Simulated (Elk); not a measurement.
The system is ZnSe (Stilleite).

```
CELL_PARAMETERS angstrom
0.00000 2.83380 2.83380
2.83380 0.00000 2.83380
2.83380 2.83380 0.00000
ATOMIC_POSITIONS crystal
Se 0.75000 0.75000 0.75000
Zn 0.00000 0.00000 0.00000
```

Program: Elk 11.2.3 (patched build). Alike in all runs: cell as given; k mesh 8 × 8 × 8; smearing fermi-dirac 0.05 eV.

Question: Order these runs on this cell by their band gap on the k mesh, lowest first.
A. level LDA; potentials or basis APW+lo; spin SOC, no magnetisation; tasks [0, 21]; muffin-tin radii Zn 2.21, Se 2.21 bohr; gmaxvr 14; lmaxapw 9; rgkmax 8
B. level PBEsol; potentials or basis APW+lo converged; spin off; tasks [0, 33, 43, 53]; muffin-tin radii Se 2.17, Zn 2.17 bohr; gmaxvr 20; lmaxapw 10; nxlo 2; rgkmax 10
C. level TB-mBJ; potentials or basis APW+lo; spin off; tasks [0, 21]; muffin-tin radii Zn 2.17, Se 2.17 bohr; gmaxvr 14; lmaxapw 9; rgkmax 8

Answer: A (0.90 eV), B (1.17 eV), C (2.85 eV).

Caveats: this is a model potential without an energy functional, so only levels have meaning (some runs); spin-orbit coupling enters by a second variation, which tends to give splittings of heavy p shells too low and no reliable volumes (some runs).

A k mesh can miss the band edges.

Not every run made on this cell is shown here.

Wall times with 2 atoms in the input: LDA band structure with spin-orbit coupling, 86 s on 4 threads; PBEsol single point, 96 s on 4 threads; TB-mBJ band structure, 2.4 min on 2 threads. They ran on Arm Neoverse V2. Launch command of the longest: `OMP_NUM_THREADS=2 elk`. This isn't a like-for-like benchmark. The hosts were shared with other jobs.
